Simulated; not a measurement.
Crystal: BaAs2Ru2.

```
CELL_PARAMETERS angstrom
-2.08560 2.08560 6.21246
2.08560 -2.08560 6.21246
2.08560 2.08560 -6.21246
ATOMIC_POSITIONS crystal
Ba 0.00000 0.00000 0.00000
Ru 0.25000 0.75000 0.50000
Ru 0.75000 0.25000 0.50000
As 0.34863 0.34863 0.00000
As 0.65137 0.65137 0.00000
```

The cell is a database's computed one.

Base run:

| Quantity | Value |
| --- | --- |
| Program | unnamed code |
| Functional | LDA |
| Potentials or basis | built-in PAW |
| Cutoff | 420 eV (not typed: the program's choice for these potentials) |
| k mesh | 7 × 7 × 7 |
| Occupations | fermi-dirac, width 0.05 eV |
| Spin | spin-orbit coupling, no magnetisation |

Its results: band gap on the k mesh none (metal or under the smearing width); pressure -5.7 GPa; largest force 0.172 eV/Å.

Q: The run is repeated on the same cell with these changes: functional from LDA to PBEsol. What comes out?

A: Band gap on the k mesh none (metal or under the smearing width); pressure -3.0 GPa; largest force 0.056 eV/Å.

PBEsol binds less tightly than LDA, so the same cell stands under more pressure.

Caveats: the PAW data sets come from PBE, with cores solved anew for the run's functional, which leaves a small shift of forces and pressure.

Wall times with 5 atoms in the input: PBEsol band structure with spin-orbit coupling, 78 s; LDA band structure with spin-orbit coupling, 78 s. They ran on 2 threads of AMD EPYC 9R45 (Zen 5). This isn't a like-for-like benchmark. The hosts were shared, so the times are rough. The program was a development build.
